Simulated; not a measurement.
# TiAs (P6_3/mmc): further runs

Runs on TiAs. Level: LDA. Tasks: single point, equation of state.

Program: an electronic-structure code. These are calculated values, not measurements. Logs are shortened: lines on timing, memory, paths and dates and some standing lists are left out, and cuts for length are marked.

### 1 Starting point

It takes space group P6_3/mmc (No. 194, hexagonal). The conventional cell has a = 3.680 Å, b = 3.680 Å, c = 6.024 Å, α = 90.00°, β = 90.00°, γ = 120.00°. Around As (site symmetry -6m2) lie 6 Ti at 2.60 Å. Around Ti (site symmetry -3m) lie 6 As at 2.60 Å.

The cell is a database's computed one.

### 2 Single point, LDA, 16.60 Å³/atom (volume scaled by 0.94)

The input, input.yaml:

```yaml
crystal:
  lattice:
    - [3.6050605546, 0.0, 0.0]
    - [-1.8025302773, 3.1220740225, 0.0]
    - [0.0, 0.0, 5.9007005559]
  atoms:
    - { symbol: As, position: [0.3333333333, 0.6666666667, 0.25] }
    - { symbol: As, position: [0.6666666667, 0.3333333333, 0.75] }
    - { symbol: Ti, position: [0.0, 0.0, 0.0] }
    - { symbol: Ti, position: [0.0, 0.0, 0.5] }
hamiltonian:
  xc: lda
  pseudopotentials: { kind: paw }
kpoints:
  mp_grid: { grid: [8, 8, 5] }
scf:
  occupations: { method: fermi_dirac, width: 0.05 }
output:
  forces: true
  stress: true
  eigenvalues: true
```

Potentials or basis: built-in PAW.

Started as:

```
dft run input.yaml --threads 2 --pin off --max-ram 5632MiB --backend cpu --events-out ev --progress --plain --runs-dir out
```

Standard output:

```text
Warning: RAYON_NUM_THREADS=2 ignored (pool sized by the plan → 2); use --threads N
Engine: dft, x86_64-unknown-linux-gnu
Pseudopotentials: kind: paw
Pseudopotential: As, paw, valence charge 15, recommended cutoff 420 eV (normal), As.paw
Pseudopotential: Ti, paw, valence charge 12, recommended cutoff 420 eV (normal), Ti.paw
Functional definition: SPW92
  exchange = slater_x
  correlation = pw_c
Crystal: 4 atoms, lattice volume = 66.414 Å³
Basis set: ecut = 420 eV, 1291 PW (Γ)
Bands: 33, of which v1, the nominal top of the filled ones, is band 27 counted from 1 (26 counted from 0)
Symmetry: 24 space group operations
Space group: P63/mmc (ITA 194), of the structure as read, at distance tolerance 4.0e-5 Å
k-points: 30 of 320
Non-local potential: As, projectors of the file, l = 0: 2, l = 1: 2, l = 2: 3, l = 3: 1
Non-local potential: Ti, projectors of the file, l = 0: 3, l = 1: 2, l = 2: 3, l = 3: 1
PAW form: soft (Blöchl's): semilocal exchange-correlation on the pseudo side does not see the compensation charge
PAW frozen core: As, regenerated for the run's functional, and the local potential with it (the file was generated under x = pbe(κ = 0.804, μ = 0.2195149727645171), c = pbe(β = 0.06672455060314922))
PAW frozen core: Ti, regenerated for the run's functional, and the local potential with it (the file was generated under x = pbe(κ = 0.804, μ = 0.2195149727645171), c = pbe(β = 0.06672455060314922))
PAW one-centre angular grid: As, 590 points (default); XC on 64 Gauss nodes
PAW one-centre angular grid: Ti, 590 points (default); XC on 64 Gauss nodes
Initial density: superposition of atomic densities (neutral atoms: chi_scale 0, normalization atom), corrected by the library's trained network
Initial wavefunctions: pseudopotential atomic-orbital guess
Functional: x = slater, c = lda
SCF iter   1: F=—  HF=-14451.948763 eV  |F-HF|=—  |Δ(HF+E_count)|=         —  Δρ=5.43e-3  dr2=1.10e-2  ethr=1.77e-3  ⟨swp⟩=5.7  Hψ=3694  notcnv=0
preconditioner: auto → Kerker (q_TF=auto, 2.636 Å⁻¹)  [metal: Δε(μ)=0.026 eV  Ē_g=6.208 eV  σ=0.050 eV  W_gap=0.13  n_scr=22 (ndim 8)  ℏωp=19.3 eV  f_vac=0.000  D(μ)=4.44/eV (n_scr^D=36)]
SCF iter   2: F=—  HF=-14451.945613 eV  |F-HF|=—  |Δ(HF+E_count)|=   3.15e-3  Δρ=3.08e-3  dr2=4.23e-3  ethr=2.03e-5  ⟨swp⟩=1.1  Hψ=1247  notcnv=0
SCF iter   3: F=—  HF=-14451.944493 eV  |F-HF|=—  |Δ(HF+E_count)|=   1.12e-3  Δρ=6.00e-4  dr2=3.02e-4  ethr=7.83e-6  ⟨swp⟩=2.0  Hψ=1215  notcnv=0
SCF iter   4: F=—  HF=-14451.944385 eV  |F-HF|=—  |Δ(HF+E_count)|=   1.08e-4  Δρ=1.68e-4  dr2=2.02e-5  ethr=5.59e-7  ⟨swp⟩=2.0  Hψ=1736  notcnv=0
SCF iter   5: F=—  HF=-14451.944375 eV  |F-HF|=—  |Δ(HF+E_count)|=   9.46e-6  Δρ=6.65e-5  dr2=2.81e-6  ethr=3.75e-8  ⟨swp⟩=2.0  Hψ=1743  notcnv=0
SCF iter   6: F=—  HF=-14451.944374 eV  |F-HF|=—  |Δ(HF+E_count)|=   1.10e-6  Δρ=2.71e-5  dr2=5.03e-7  ethr=5.21e-9  ⟨swp⟩=2.0  Hψ=1745  notcnv=0
SCF iter   7: F=-14451.944374 eV  HF=-14451.944374 eV  |F-HF|=8.46e-9  |Δ(HF+E_count)|=   3.43e-8  Δρ=4.54e-6  dr2=1.67e-8  ethr=1.85e-10  ⟨swp⟩=4.0  Hψ=3038  notcnv=0
SCF 1 converged in 7 iterations: F = -14451.944374 eV  dr2 = 1.67e-8
SCF converged after 7 iterations
Free energy (F): -14451.944374 eV
Harris-Foulkes:  -14451.944374 eV  (|F-HF|=8.46e-9)
Internal energy: -14451.910532 eV  (E = F + TS)
E sigma→0 (E₀):  -14451.927453 eV
Entropy (-TS):   -0.033842 eV (-8.461 meV/atom)
Fermi energy:    14.002286 eV
--- Per-component energies (eV) ---
  E_band       = -663.164647
  E_kinetic    = 761.144355
  E_local      = -4564.304065  (includes V_loc(G=0)·N_el)
  E_nonlocal   = -1305.911640
  E_hartree    = 2373.143049
  E_xc         = -356.322131
  E_vxc        = -409.118262  (∫ρ·V_xc dr)
  E_paw        = -5506.679836  (= ΣΔE_a)
  E_vpaw       = 108.743923  (= ΣTr[D̂ρ^β])
  E_aug_tail   = 0.000246  (compensation charges beyond the density's cutoff)
  E_ewald      = -5857.782870
  E_core_change = 4.802361  (= ΣΔE_core)
  E_smearing   = -0.033842  (= −TS)
  E_closure    = -0.000000  (closes the sum)
  Σ components = -14451.944374   (vs F -14451.944374, Δ=0.00e0)
--- Forces (eV/Å), atoms counted from 1 ---
  atom   1  As     0.00000000    -0.00000000     0.00000000
  atom   2  As     0.00000000     0.00000000     0.00000000
  atom   3  Ti    -0.00000000     0.00000000    -0.00000000
  atom   4  Ti    -0.00000000     0.00000000     0.00000000
  max |Σ_I F_I| component: 9.25e-18 eV/Å
--- Stress (GPa, compression-positive) ---
        0.006603       0.000000       0.000000
        0.000000       0.006603       0.000000
        0.000000       0.000000       2.774845
  P = ⅓ Tr σ = 0.9294 GPa (9.294 kbar)
--- Band table (eV; the first three rows and the last of 30) ---
  k-point 0: bands = ["-42.5949", "-42.5563", "-21.4596", "-21.4596", "-21.4514", "-21.4514", "-21.4399", "-21.4399", "-21.4370", "-21.4356", "-21.4272", "-21.4272", "-19.2530", "-19.2127", "-19.2127", "-19.1734", "-19.1734", "-18.8976", "0.8950", "3.1996", "7.8181", "11.0033", "11.0033", "12.5419", "13.7501", "13.7501", "13.9443", "13.9443", "14.9615", "15.0135", "15.0135", "15.6453", "15.6453"]
  k-point 1: bands = ["-42.5912", "-42.5600", "-21.4594", "-21.4594", "-21.4535", "-21.4535", "-21.4374", "-21.4374", "-21.4368", "-21.4357", "-21.4278", "-21.4278", "-19.2198", "-19.2090", "-19.2090", "-19.1772", "-19.1772", "-18.9324", "1.0480", "2.8484", "8.3836", "11.1562", "11.1562", "12.2926", "13.2488", "13.2488", "13.8657", "13.8657", "14.6778", "15.0392", "15.0392", "16.2590", "16.2590"]
  k-point 2: bands = ["-42.5816", "-42.5697", "-21.4586", "-21.4586", "-21.4567", "-21.4567", "-21.4364", "-21.4360", "-21.4331", "-21.4331", "-21.4297", "-21.4297", "-19.1992", "-19.1992", "-19.1870", "-19.1870", "-19.1324", "-19.0226", "1.4871", "2.1440", "9.6980", "11.2124", "11.6067", "11.6067", "12.3277", "12.3277", "14.1895", "14.1895", "14.6415", "14.6415", "14.8271", "15.6474", "17.4989"]
  k-point 29: bands = ["-42.5744", "-42.5629", "-21.4649", "-21.4632", "-21.4573", "-21.4559", "-21.4317", "-21.4315", "-21.4300", "-21.4265", "-21.4249", "-21.4245", "-19.2790", "-19.2614", "-19.2489", "-19.2312", "-19.0978", "-18.9929", "3.2191", "3.2218", "8.9092", "9.0896", "10.1195", "10.7013", "11.2194", "11.2351", "14.1234", "14.2467", "14.9611", "15.3697", "15.5827", "15.8550", "16.0951"]
```

Wall time 2.4 s (2 threads of Intel Xeon at 2.70GHz, shared host); peak memory 0.39 GiB.

Results:

```
Free energy            : -14451.9444 eV
Pressure               : 0.9 GPa
Band gap on the k mesh : none (metal or under the smearing width)
```

Caveat: the PAW data sets come from PBE, with cores solved anew for the run's functional, which leaves a small shift of forces and pressure.

### 3 Single point, LDA, 16.96 Å³/atom (volume scaled by 0.96)

input.yaml: that of step 2 with these lines changed.

```diff
@@ -2,5 +2,5 @@
   lattice:
-    - [3.6050605546, 0.0, 0.0]
-    - [-1.8025302773, 3.1220740225, 0.0]
-    - [0.0, 0.0, 5.9007005559]
+    - [3.6304491415, 0.0, 0.0]
+    - [-1.8152245707, 3.1440611837, 0.0]
+    - [0.0, 0.0, 5.9422561543]
   atoms:
```

Potentials or basis: built-in PAW.

Started as:

```
dft run input.yaml --threads 2 --pin off --max-ram 5632MiB --backend cpu --events-out ev --progress --plain --runs-dir out
```

Wall time 2.7 s (2 threads of Intel Xeon at 2.70GHz, shared host); peak memory 0.4 GiB.

The run converged. Its results:

* Free energy: -14451.9398 eV
* Pressure: -1.9 GPa
* Band gap on the k mesh: none (metal or under the smearing width)

Caveat: the PAW data sets come from PBE, with cores solved anew for the run's functional, which leaves a small shift of forces and pressure.

### 4 Single point, LDA, 17.31 Å³/atom (volume scaled by 0.98)

input.yaml: that of step 3 with these lines changed.

```diff
@@ -2,5 +2,5 @@
   lattice:
-    - [3.6304491415, 0.0, 0.0]
-    - [-1.8152245707, 3.1440611837, 0.0]
-    - [0.0, 0.0, 5.9422561543]
+    - [3.655487513, 0.0, 0.0]
+    - [-1.8277437565, 3.1657450495, 0.0]
+    - [0.0, 0.0, 5.9832385263]
   atoms:
```

Started as:

```
dft run input.yaml --threads 2 --pin off --max-ram 5632MiB --backend cpu --events-out ev --progress --plain --runs-dir out
```

Wall time 2.9 s (2 threads of Intel Xeon at 2.70GHz, shared host); peak memory 0.4 GiB.

Results (log left out):

```
Free energy            : -14451.9114 eV
Pressure               : -4.5 GPa
Band gap on the k mesh : none (metal or under the smearing width)
```

Caveat: the PAW data sets come from PBE, with cores solved anew for the run's functional, which leaves a small shift of forces and pressure.

### 5 Single point, LDA, 17.66 Å³/atom

input.yaml: that of step 4 with these lines changed.

```diff
@@ -2,5 +2,5 @@
   lattice:
-    - [3.655487513, 0.0, 0.0]
-    - [-1.8277437565, 3.1657450495, 0.0]
-    - [0.0, 0.0, 5.9832385263]
+    - [3.6801875022, 0.0, 0.0]
+    - [-1.8400937511, 3.1871358676, 0.0]
+    - [0.0, 0.0, 6.02366704]
   atoms:
@@ -21 +21,5 @@
   eigenvalues: true
+  write_density: true
+  write_potential: true
+  elf: true
+  volumetric_format: npy
```

Started as:

```
dft run input.yaml --threads 2 --pin off --max-ram 5632MiB --backend cpu --events-out ev --progress --plain --runs-dir out
```

It took 3 s on 2 threads of Intel Xeon at 2.70GHz, shared host; peak memory 0.41 GiB.

Results (log left out):

| Property | Result |
| --- | --- |
| Free energy | -14451.8617 eV |
| Pressure | -6.8 GPa |
| Band gap on the k mesh | none (metal or under the smearing width) |

Caveat: the PAW data sets come from PBE, with cores solved anew for the run's functional, which leaves a small shift of forces and pressure.

### 6 Single point, LDA, 18.02 Å³/atom (volume scaled by 1.02)

input.yaml: that of step 5 with these lines changed.

```diff
@@ -2,5 +2,5 @@
   lattice:
-    - [3.6801875022, 0.0, 0.0]
-    - [-1.8400937511, 3.1871358676, 0.0]
-    - [0.0, 0.0, 6.02366704]
+    - [3.7045603152, 0.0, 0.0]
+    - [-1.8522801576, 3.2082433428, 0.0]
+    - [0.0, 0.0, 6.0635600373]
   atoms:
```

Potentials or basis: built-in PAW.

Started as:

```
dft run input.yaml --threads 2 --pin off --max-ram 5632MiB --backend cpu --events-out ev --progress --plain --runs-dir out
```

It took 3.4 s on 2 threads of Intel Xeon at 2.70GHz, shared host; peak memory 0.41 GiB.

Results (log left out):

```
Free energy            : -14451.7930 eV
Pressure               : -8.8 GPa
Band gap on the k mesh : none (metal or under the smearing width)
```

Caveat: the PAW data sets come from PBE, with cores solved anew for the run's functional, which leaves a small shift of forces and pressure.

### 7 Single point, LDA, 18.37 Å³/atom (volume scaled by 1.04)

input.yaml: that of step 6 with these lines changed.

```diff
@@ -2,5 +2,5 @@
   lattice:
-    - [3.7045603152, 0.0, 0.0]
-    - [-1.8522801576, 3.2082433428, 0.0]
-    - [0.0, 0.0, 6.0635600373]
+    - [3.7286165757, 0.0, 0.0]
+    - [-1.8643082878, 3.2290766755, 0.0]
+    - [0.0, 0.0, 6.1029349071]
   atoms:
@@ -21,5 +21 @@
   eigenvalues: true
-  write_density: true
-  write_potential: true
-  elf: true
-  volumetric_format: npy
```

Started as:

```
dft run input.yaml --threads 2 --pin off --max-ram 5632MiB --backend cpu --events-out ev --progress --plain --runs-dir out
```

Run time: 2.7 s. Hardware: 2 threads of Intel Xeon at 2.70GHz, shared host; peak memory 0.4 GiB.

It converged, with:

| Property | Result |
| --- | --- |
| Free energy | -14451.7072 eV |
| Pressure | -10.6 GPa |
| Band gap on the k mesh | none (metal or under the smearing width) |

Caveat: the PAW data sets come from PBE, with cores solved anew for the run's functional, which leaves a small shift of forces and pressure.

### 8 Single point, LDA, 18.72 Å³/atom (volume scaled by 1.06)

input.yaml: that of step 7 with these lines changed.

```diff
@@ -2,5 +2,5 @@
   lattice:
-    - [3.7286165757, 0.0, 0.0]
-    - [-1.8643082878, 3.2290766755, 0.0]
-    - [0.0, 0.0, 6.1029349071]
+    - [3.7523663662, 0.0, 0.0]
+    - [-1.8761831831, 3.2496445974, 0.0]
+    - [0.0, 0.0, 6.141808152]
   atoms:
```

Started as:

```
dft run input.yaml --threads 2 --pin off --max-ram 5632MiB --backend cpu --events-out ev --progress --plain --runs-dir out
```

Wall time 2.7 s (2 threads of Intel Xeon at 2.70GHz, shared host); peak memory 0.4 GiB.

The run converged. Its results:

```yaml
Free_energy: -14451.6063 eV
Pressure: -12.2 GPa
Band_gap_on_the_k_mesh: none (metal or under the smearing width)
```

Caveat: the PAW data sets come from PBE, with cores solved anew for the run's functional, which leaves a small shift of forces and pressure.

### 9 Equation of state, LDA

Potentials or basis: built-in PAW.

No new run: the results of the series are fitted here.

What came out:

```yaml
Equilibrium_volume: 16.71 Å³/atom
Bulk_modulus_at_fixed_shape_and_positions: 138 GPa
Pressure_derivative_of_the_bulk_modulus: 4.3
```

Energy against volume, from the lowest point:
```tsv
volume (Å³/atom)	energy (meV/atom)
16.603	0.00
16.957	1.15
17.310	8.25
17.663	20.67
18.017	37.85
18.370	59.28
18.723	84.52
```

Caveat: the cell was scaled at fixed shape and fractional positions, which overstates the stiffness of a crystal with free parameters, most of all of layers and chains.
